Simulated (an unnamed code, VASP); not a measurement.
**Two plane-wave programs on ZrO2**

```
Zr O
1.0
     5.36316    0.00000    0.00000
     0.00000    5.16740    0.00000
     0.00000    0.00000    5.17657
Zr O
4 8
Direct
  0.53000 0.73300 0.25000
  0.47000 0.26700 0.75000
  0.03000 0.26700 0.25000
  0.97000 0.73300 0.75000
  0.72900 0.46300 0.50000
  0.27100 0.53700 0.00000
  0.22900 0.53700 0.50000
  0.77100 0.46300 0.00000
  0.86100 0.93200 0.39400
  0.13900 0.06800 0.89400
  0.36100 0.06800 0.39400
  0.63900 0.93200 0.89400
```

Change from the starting cell: volume scaled by 1.06.

Alike in both runs: task single point; functional PBE; k mesh 5 × 5 × 5; occupations fermi-dirac, width 0.05 eV; no spin polarisation.

```csv
,VASP,unnamed code
version,VASP 6.6.1,unnamed code
potentials or method,"VASP PAW PBE potentials, release 64 (Zr_sv, O)",unnamed-code PAW
plane-wave cutoff (eV),520,420
valence electrons in the cell,96,96
```

The unnamed code gave:

```
gap on the k mesh at the Fermi level (eV)       : 3.67
least direct gap on the mesh (eV)               : 3.84
pressure (GPa)                                  : -7.0
largest component of the traceless stress (GPa) : 1.25
rms of the force components (eV/Å)              : 0.146
```

Question: Estimate VASP's values.

Answer: gap on the k mesh at the Fermi level (eV): 3.66; least direct gap on the mesh (eV): 3.83; pressure (GPa): -6.8; largest component of the traceless stress (GPa): 1.23; rms of the force components (eV/Å): 0.143.

Atom by atom the forces differ by 0.005 eV/Å (rms over components).

Caveats: an odd mesh through Γ misses points on the zone boundary, where band edges often lie (VASP); odd divisions of the mesh miss points on the zone boundary, where band edges often lie, so the gap on the mesh can be too wide (unnamed code); the pressure holds a Pulay correction of +0.6 GPa for the finite cutoff (unnamed code).

Run times:

|  | VASP | unnamed code |
| --- | --- | --- |
| wall time | not given | 6 s |
| run on | 1 core | 4 threads |
| processor | Intel Xeon 6975P-C (Granite Rapids) | Arm Neoverse V1 |
| launch command | `mpirun -np 1 vasp_std > vasp.out` | `dft run input.yaml --threads 4 --pin off --max-ram 11264MiB --backend cpu --events-out ev --progress --plain --runs-dir out` |

Each time is that of a single run on a shared host, so it is rough. A run may also have computed things that aren't shown. The unnamed code was a development build. These times show the scale of the cost.
